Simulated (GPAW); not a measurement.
# CoSi2 (Fm-3m) in GPAW: notebook

Aim: see how the results for CoSi2 move with the level of theory and the settings. Levels: PBEsol, PBEsol+D3. Tasks: relaxation of cell and atoms.

Everything below comes from runs of GPAW 26.7.0. Logs are shortened: lines on timing, memory, paths and dates and some standing lists are left out, and cuts for length are marked. The log counts tension as positive stress, the text compression.

### 1 Starting point

Symmetry: Fm-3m, No. 225, cubic system. Conventional cell: a = 5.356 Å, b = 5.356 Å, c = 5.356 Å, α = 90.00°, β = 90.00°, γ = 90.00°. Co (site symmetry m-3m) is surrounded by 8 Si at 2.32 Å. Around Si (site symmetry -43m) lie 4 Co at 2.32 Å.

### 2 Relaxation of cell and atoms, PBEsol, collinear spin, ferromagnetic start

run.py

```python
from ase import Atoms
from ase.filters import FrechetCellFilter
from ase.io import write
from ase.optimize import BFGS
from gpaw import GPAW, PW, setup_paths

setup_paths.insert(0, '.')

atoms = Atoms(['Co', 'Si', 'Si'],
              cell=[[0.0, 2.678, 2.678],
                    [2.678, 0.0, 2.678],
                    [2.678, 2.678, 0.0]],
              scaled_positions=[[0.0, 0.0, 0.0],
                                [0.75, 0.75, 0.75],
                                [0.25, 0.25, 0.25]],
              pbc=True)
atoms.set_initial_magnetic_moments([2.0, 0.0, 0.0])

calc = GPAW(mode=PW(600),
            xc='PBEsol',
            kpts={'size': (9, 9, 9), 'gamma': True},
            occupations={'name': 'fermi-dirac', 'width': 0.05},
            nbands=20,
            convergence={'density': 1e-05, 'forces': 0.0001},
            maxiter=150,
            txt='gpaw.txt')
atoms.calc = calc
opt = BFGS(FrechetCellFilter(atoms), trajectory='relax.traj', logfile='-')
done = opt.run(fmax=0.02, steps=60)
calc.write('gs.gpw')
write('result.traj', atoms)
print('Converged:', done)
print('Cell:', atoms.cell.cellpar().round(4))
print('Volume:', round(atoms.get_volume(), 4))
print(atoms.get_scaled_positions().round(5))
```

Potentials or basis: PAW data sets generated in the run's folder for this functional, pw.

Command:

```bash
gpaw-setup -f PBEsol Co Si
OMP_NUM_THREADS=1 python run.py
```

gpaw.txt:

```text
__  _  _
 | _ |_)|_||  |
 |__||  | ||/\| - 26.7.0

Input parameters:
  mode=PW(ecut=600.0),
  convergence={'density': 1e-05, 'forces': 0.0001},
  kpts=MonkhorstPack(size=(9, 9, 9), gamma=True),
  maxiter=150,
  nbands=20,
  occupations=Occupations(name='fermi-dirac', width=0.05),
  xc=XC(name='PBEsol')

Diagonalizing LCAO Hamiltonian
Converting LCAO to pw mode

                    Si

           Si

       Co

Atoms  # Å, Bohr magnetons
|   | symbol |        x |        y |        z |    initial magnetic moments |
|---|--------|----------|----------|----------|-----------------------------|
| 0 |     Co | 0.000000 | 0.000000 | 0.000000 | ( 0.0000,  0.0000,  2.0000) |
| 1 |     Si | 4.017000 | 4.017000 | 4.017000 | ( 0.0000,  0.0000,  0.0000) |
| 2 |     Si | 1.339000 | 1.339000 | 1.339000 | ( 0.0000,  0.0000,  0.0000) |

Unit cell  # Å
| periodic |        x |        y |        z |  lengths |    angles |
|----------|----------|----------|----------|----------|-----------|
|      yes | 0.000000 | 2.678000 | 2.678000 | 3.787264 | 60.000000 |
|      yes | 2.678000 | 0.000000 | 2.678000 | 3.787264 | 60.000000 |
|      yes | 2.678000 | 2.678000 | 0.000000 | 3.787264 | 60.000000 |

Number of symmetries: 48
Symmetry operations  # r_c * U_cc + t_c -> r_c
|    | kind |            matrix            |
|----|------|------------------------------|
|  0 |  σ   |  1, 0, 0,  1, 0,-1,  1,-1, 0 |
|  1 |  C2  |  1, 0, 0,  1,-1, 0,  1, 0,-1 |
|  2 |  E   |  1, 0, 0,  0, 1, 0,  0, 0, 1 |
|  3 |  σ   |  1, 0, 0,  0, 0, 1,  0, 1, 0 |
|  4 |  C4  |  1, 0,-1,  1, 0, 0,  1,-1, 0 |
|  5 |  S6  |  1, 0,-1,  1,-1, 0,  1, 0, 0 |
|  6 |  σ   |  1, 0,-1,  0, 1,-1,  0, 0,-1 |
|  7 |  C3  |  1, 0,-1,  0, 0,-1,  0, 1,-1 |
|  8 |  S6  |  1,-1, 0,  1, 0, 0,  1, 0,-1 |
|  9 |  C4  |  1,-1, 0,  1, 0,-1,  1, 0, 0 |
| 10 |  C3  |  1,-1, 0,  0,-1, 1,  0,-1, 0 |
| 11 |  σ   |  1,-1, 0,  0,-1, 0,  0,-1, 1 |
| 12 |  σ   |  0, 1, 0,  1, 0, 0,  0, 0, 1 |
| 13 |  C4  |  0, 1, 0,  0, 1,-1, -1, 1, 0 |
| 14 |  C3  |  0, 1, 0,  0, 0, 1,  1, 0, 0 |
| 15 |  S6  |  0, 1, 0, -1, 1, 0,  0, 1,-1 |
| 16 |  C2  |  0, 1,-1,  1, 0,-1,  0, 0,-1 |
| 17 |  σ   |  0, 1,-1,  0, 1, 0, -1, 1, 0 |
| 18 |  S4  |  0, 1,-1,  0, 0,-1,  1, 0,-1 |
| 19 |  C4  |  0, 1,-1, -1, 1, 0,  0, 1, 0 |
| 20 |  C3  |  0, 0, 1,  1, 0, 0,  0, 1, 0 |
| 21 |  σ   |  0, 0, 1,  0, 1, 0,  1, 0, 0 |
[... 227 lines left out ...]
Stress tensor  # eV/Ang^3
|        x |        y |        z |
|----------|----------|----------|
| 0.021741 | 0.000000 | 0.000000 |
| 0.000000 | 0.021741 | 0.000000 |
| 0.000000 | 0.000000 | 0.021741 |

Forces  # eV/Ang
|        x |        y |        z |
|----------|----------|----------|
|  0.00000 |  0.00000 |  0.00000 |  # Co   0
| -0.00000 | -0.00000 | -0.00000 |  # Si   1
| -0.00000 |  0.00000 |  0.00000 |  # Si   2

Interpolating wave functions to new cell

                    Si

           Si

       Co

Atoms  # Å, Bohr magnetons
|   | symbol |         x |         y |        z |    initial magnetic moments |
|---|--------|-----------|-----------|----------|-----------------------------|
| 0 |     Co | -0.000000 | -0.000000 | 0.000000 | ( 0.0000,  0.0000,  0.0000) |
| 1 |     Si |  4.011679 |  4.011679 | 4.011679 | ( 0.0000,  0.0000,  0.0000) |
| 2 |     Si |  1.337226 |  1.337226 | 1.337226 | ( 0.0000,  0.0000,  0.0000) |

Unit cell  # Å
| periodic |         x |         y |         z |  lengths |    angles |
|----------|-----------|-----------|-----------|----------|-----------|
|      yes | -0.000000 |  2.674453 |  2.674453 | 3.782247 | 60.000000 |
|      yes |  2.674453 | -0.000000 |  2.674453 | 3.782247 | 60.000000 |
|      yes |  2.674453 |  2.674453 | -0.000000 | 3.782247 | 60.000000 |

Number of symmetries: 48
Symmetry operations  # r_c * U_cc + t_c -> r_c
|    | kind |            matrix            |
|----|------|------------------------------|
|  0 |  σ   |  1, 0, 0,  1, 0,-1,  1,-1, 0 |
|  1 |  C2  |  1, 0, 0,  1,-1, 0,  1, 0,-1 |
|  2 |  E   |  1, 0, 0,  0, 1, 0,  0, 0, 1 |
|  3 |  σ   |  1, 0, 0,  0, 0, 1,  0, 1, 0 |
|  4 |  C4  |  1, 0,-1,  1, 0, 0,  1,-1, 0 |
|  5 |  S6  |  1, 0,-1,  1,-1, 0,  1, 0, 0 |
|  6 |  σ   |  1, 0,-1,  0, 1,-1,  0, 0,-1 |
|  7 |  C3  |  1, 0,-1,  0, 0,-1,  0, 1,-1 |
|  8 |  S6  |  1,-1, 0,  1, 0, 0,  1, 0,-1 |
|  9 |  C4  |  1,-1, 0,  1, 0,-1,  1, 0, 0 |
| 10 |  C3  |  1,-1, 0,  0,-1, 1,  0,-1, 0 |
| 11 |  σ   |  1,-1, 0,  0,-1, 0,  0,-1, 1 |
| 12 |  σ   |  0, 1, 0,  1, 0, 0,  0, 0, 1 |
| 13 |  C4  |  0, 1, 0,  0, 1,-1, -1, 1, 0 |
| 14 |  C3  |  0, 1, 0,  0, 0, 1,  1, 0, 0 |
| 15 |  S6  |  0, 1, 0, -1, 1, 0,  0, 1,-1 |
| 16 |  C2  |  0, 1,-1,  1, 0,-1,  0, 0,-1 |
| 17 |  σ   |  0, 1,-1,  0, 1, 0, -1, 1, 0 |
| 18 |  S4  |  0, 1,-1,  0, 0,-1,  1, 0,-1 |
| 19 |  C4  |  0, 1,-1, -1, 1, 0,  0, 1, 0 |
| 20 |  C3  |  0, 0, 1,  1, 0, 0,  0, 1, 0 |
| 21 |  σ   |  0, 0, 1,  0, 1, 0,  1, 0, 0 |
[... 177 lines left out ...]
Energy contributions:
  Kinetic:          19.325096
  Coulomb:         -13.818144
  Zero:             -0.056319
  External:          0.000000
  Xc:              -27.579421
  Entropy:          -0.010139
  Spinorbit:         0.000000
  ----------------------------
  Free energy:     -22.138926
  Extrapolated:    -22.133857

dipole moment: (-14.490344, -14.490344, -14.490344)  # |e|*Ang

Total magnetic moment: (0.000000, 0.000000, -0.000000)

Local magnetic moments
|        x |        y |         z |
|----------|----------|-----------|
| 0.000000 | 0.000000 | -0.000000 |  # Co   0
| 0.000000 | 0.000000 | -0.000000 |  # Si   1
| 0.000000 | 0.000000 | -0.000000 |  # Si   2

Fermi level: 9.574
Eigenvalues  # (at kpt = [0.000, 0.000, 0.000])
| band index |      eig [eV] | occ [0-1] |      eig [eV] | occ [0-1] |
|------------|---------------|-----------|---------------|-----------|
|          0 |        -3.572 |     1.000 |        -3.572 |     1.000 |
|          1 |         5.510 |     1.000 |         5.510 |     1.000 |
|          2 |         5.510 |     1.000 |         5.510 |     1.000 |
|          3 |         5.510 |     1.000 |         5.510 |     1.000 |
|          4 |         7.692 |     1.000 |         7.692 |     1.000 |
|          5 |         7.692 |     1.000 |         7.692 |     1.000 |
|          6 |        10.425 |     0.000 |        10.425 |     0.000 |
|          7 |        13.005 |     0.000 |        13.005 |     0.000 |
|          8 |        13.005 |     0.000 |        13.005 |     0.000 |
|          9 |        13.005 |     0.000 |        13.005 |     0.000 |
|         10 |        13.086 |     0.000 |        13.086 |     0.000 |
|         11 |        13.086 |     0.000 |        13.086 |     0.000 |
|         12 |        13.086 |     0.000 |        13.086 |     0.000 |
|         13 |        15.287 |     0.000 |        15.287 |     0.000 |
|        ... |               |           |               |           |
|         19 |        24.538 |     0.000 |        24.538 |     0.000 |

No gap
No difference between direct/indirect transitions

Stress tensor  # eV/Ang^3
|         x |        y |         z |
|-----------|----------|-----------|
|  0.017256 | 0.000000 | -0.000000 |
|  0.000000 | 0.017256 |  0.000000 |
| -0.000000 | 0.000000 |  0.017256 |

Forces  # eV/Ang
|        x |        y |        z |
|----------|----------|----------|
|  0.00000 |  0.00000 | -0.00000 |  # Co   0
| -0.00000 |  0.00000 |  0.00000 |  # Si   1
|  0.00000 | -0.00000 |  0.00000 |  # Si   2

Interpolating wave functions to new cell

                    Si

           Si

       Co

Atoms  # Å, Bohr magnetons
|   | symbol |         x |        y |         z |    initial magnetic moments |
|---|--------|-----------|----------|-----------|-----------------------------|
| 0 |     Co | -0.000000 | 0.000000 | -0.000000 | ( 0.0000,  0.0000, -0.0000) |
| 1 |     Si |  3.991656 | 3.991656 |  3.991656 | ( 0.0000,  0.0000, -0.0000) |
| 2 |     Si |  1.330552 | 1.330552 |  1.330552 | ( 0.0000,  0.0000, -0.0000) |

Unit cell  # Å
| periodic |         x |         y |        z |  lengths |    angles |
|----------|-----------|-----------|----------|----------|-----------|
|      yes | -0.000000 |  2.661104 | 2.661104 | 3.763369 | 60.000000 |
|      yes |  2.661104 | -0.000000 | 2.661104 | 3.763369 | 60.000000 |
|      yes |  2.661104 |  2.661104 | 0.000000 | 3.763369 | 60.000000 |

Number of symmetries: 48
Symmetry operations  # r_c * U_cc + t_c -> r_c
|    | kind |            matrix            |
|----|------|------------------------------|
|  0 |  σ   |  1, 0, 0,  1, 0,-1,  1,-1, 0 |
|  1 |  C2  |  1, 0, 0,  1,-1, 0,  1, 0,-1 |
|  2 |  E   |  1, 0, 0,  0, 1, 0,  0, 0, 1 |
|  3 |  σ   |  1, 0, 0,  0, 0, 1,  0, 1, 0 |
|  4 |  C4  |  1, 0,-1,  1, 0, 0,  1,-1, 0 |
|  5 |  S6  |  1, 0,-1,  1,-1, 0,  1, 0, 0 |
|  6 |  σ   |  1, 0,-1,  0, 1,-1,  0, 0,-1 |
|  7 |  C3  |  1, 0,-1,  0, 0,-1,  0, 1,-1 |
|  8 |  S6  |  1,-1, 0,  1, 0, 0,  1, 0,-1 |
|  9 |  C4  |  1,-1, 0,  1, 0,-1,  1, 0, 0 |
| 10 |  C3  |  1,-1, 0,  0,-1, 1,  0,-1, 0 |
| 11 |  σ   |  1,-1, 0,  0,-1, 0,  0,-1, 1 |
| 12 |  σ   |  0, 1, 0,  1, 0, 0,  0, 0, 1 |
| 13 |  C4  |  0, 1, 0,  0, 1,-1, -1, 1, 0 |
| 14 |  C3  |  0, 1, 0,  0, 0, 1,  1, 0, 0 |
| 15 |  S6  |  0, 1, 0, -1, 1, 0,  0, 1,-1 |
| 16 |  C2  |  0, 1,-1,  1, 0,-1,  0, 0,-1 |
| 17 |  σ   |  0, 1,-1,  0, 1, 0, -1, 1, 0 |
| 18 |  S4  |  0, 1,-1,  0, 0,-1,  1, 0,-1 |
| 19 |  C4  |  0, 1,-1, -1, 1, 0,  0, 1, 0 |
| 20 |  C3  |  0, 0, 1,  1, 0, 0,  0, 1, 0 |
| 21 |  σ   |  0, 0, 1,  0, 1, 0,  1, 0, 0 |
[... 178 lines left out ...]
Energy contributions:
  Kinetic:          21.905452
  Coulomb:         -15.834133
  Zero:             -0.056646
  External:          0.000000
  Xc:              -28.146602
  Entropy:          -0.010114
  Spinorbit:         0.000000
  ----------------------------
  Free energy:     -22.142043
  Extrapolated:    -22.136986

dipole moment: (-14.419485, -14.419485, -14.419485)  # |e|*Ang

Total magnetic moment: (0.000000, 0.000000, -0.000000)

Local magnetic moments
|        x |        y |         z |
|----------|----------|-----------|
| 0.000000 | 0.000000 | -0.000000 |  # Co   0
| 0.000000 | 0.000000 |  0.000000 |  # Si   1
| 0.000000 | 0.000000 |  0.000000 |  # Si   2

Fermi level: 9.769
Eigenvalues  # (at kpt = [0.000, 0.000, 0.000])
| band index |      eig [eV] | occ [0-1] |      eig [eV] | occ [0-1] |
|------------|---------------|-----------|---------------|-----------|
|          0 |        -3.493 |     1.000 |        -3.493 |     1.000 |
|          1 |         5.638 |     1.000 |         5.638 |     1.000 |
|          2 |         5.638 |     1.000 |         5.638 |     1.000 |
|          3 |         5.638 |     1.000 |         5.638 |     1.000 |
|          4 |         7.838 |     1.000 |         7.838 |     1.000 |
|          5 |         7.838 |     1.000 |         7.838 |     1.000 |
|          6 |        10.771 |     0.000 |        10.771 |     0.000 |
|          7 |        13.206 |     0.000 |        13.206 |     0.000 |
|          8 |        13.206 |     0.000 |        13.206 |     0.000 |
|          9 |        13.206 |     0.000 |        13.206 |     0.000 |
|         10 |        13.344 |     0.000 |        13.344 |     0.000 |
|         11 |        13.344 |     0.000 |        13.344 |     0.000 |
|         12 |        13.344 |     0.000 |        13.344 |     0.000 |
|         13 |        15.550 |     0.000 |        15.550 |     0.000 |
|        ... |               |           |               |           |
|         19 |        25.039 |     0.000 |        25.039 |     0.000 |

No gap
No difference between direct/indirect transitions

Stress tensor  # eV/Ang^3
|         x |         y |         z |
|-----------|-----------|-----------|
| -0.000460 |  0.000000 | -0.000000 |
|  0.000000 | -0.000460 | -0.000000 |
| -0.000000 | -0.000000 | -0.000460 |

Forces  # eV/Ang
|        x |        y |        z |
|----------|----------|----------|
|  0.00000 | -0.00000 | -0.00000 |  # Co   0
|  0.00000 |  0.00000 | -0.00000 |  # Si   1
| -0.00000 | -0.00000 | -0.00000 |  # Si   2

# Writing to gs.gpw (mode='')
```

It took 2.1 min on 1 thread of Arm Neoverse V2, shared host; peak memory 0.27 GiB.

Results:

```yaml
Free_energy: -22.1420 eV
Relaxed_volume: 12.56 Å³/atom
Relaxed_cell: a = 3.763 Å, b = 3.763 Å, c = 3.763 Å, α = 60.00°, β = 60.00°, γ = 60.00°
Space_group_after_relaxing_to_0.05_Å: Fm-3m (No. 225)
Energy_gained_by_relaxing: 1.9 meV/atom
Ionic_steps: 3
Pressure_after_relaxing: 0.1 GPa
Band_gap_on_the_k_mesh: none (metal or under the smearing width)
Net_moment: 0.00 μB per cell
```

The path:
| step | energy change (eV) | largest force (eV/Å) | pressure (GPa) | volume (Å³) |
| --- | --- | --- | --- | --- |
| 1 | 0.0000 | 0.0000 | -3.48 | 38.41 |
| 2 | -0.0025 | 0.0000 | -2.76 | 38.26 |
| 3 | -0.0056 | 0.0000 | 0.07 | 37.69 |

Final structure:
```
Co Si
1.0
     0.00000    2.66110    2.66110
     2.66110    0.00000    2.66110
     2.66110    2.66110    0.00000
Co Si
1 2
Cartesian
  0.0000 0.0000 0.0000
  3.9917 3.9917 3.9917
  1.3306 1.3306 1.3306
```

Levels at points of the mesh, in eV from the Fermi level:
Spin up:
| k point | band 7 | band 8 | band 9 | band 10 | band 11 | band 12 |
| --- | --- | --- | --- | --- | --- | --- |
| (0.00, 0.00, 0.00) | 1.00 | 3.44 | 3.44 | 3.44 | 3.57 | 3.57 |
Spin down:
```tsv
k point	band 6	band 7	band 8	band 9	band 10	band 11	band 12	band 13
(0.00, 0.00, 0.00)	-1.93	1.00	3.44	3.44	3.44	3.57	3.57	3.57
```

Caveat: each step starts from the last one's moments, so a moment once lost doesn't come back; the starting moments collapsed, and a magnetic state may lie lower; the real-space grid changes only in steps as the cell moves.

(Part 1 of 2 ends here.)
